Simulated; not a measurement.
## LDA, PBE, PBEsol and r²SCAN on Ca

```
Ca
1.0
     3.98000    0.00000    0.00000
    -1.99000    3.44678    0.00000
     0.00000    0.00000    6.52000
Ca
2
Cartesian
  0.0000 2.2979 1.6300
  1.9900 1.1489 4.8900
```

Atom numbers follow the list: Ca1, Ca2.

The structure is an experimental refinement, used without relaxation. It was measured hot, at 723 K.

One fixed cell is solved with several functionals by full-potential LAPW, scalar-relativistically. A positive pressure means that the functional wants a larger cell.

Settings: a Γ-centred 11×11×6 k mesh, Fermi–Dirac smearing of 0.08 eV, basis error target 0.5 meV/atom, no spin polarisation.

Task: Order the settings by the pressure that they give at this fixed cell, lowest first.
A. PBEsol
B. LDA
C. r²SCAN
D. PBE

Result: B (-2.34 GPa), A (-1.42 GPa), D (-0.83 GPa), C (-0.50 GPa).

```csv
setting,P (GPa),"lowest level at Γ above −25 eV, from the valence-band top or, without a gap, the Fermi level (eV)"
PBE,-0.83,-23.22
LDA,-2.34,-23.08
PBEsol,-1.42,-23.12
r²SCAN,-0.50,-24.12
```

Time and hardware: 4 timed runs behind this (inputs of 2 atoms) needed 6.2 to 10 s of wall time each, on one thread of Arm Neoverse V1 (where recorded). Some hosts were shared, so the times are rough. The program was a development build.
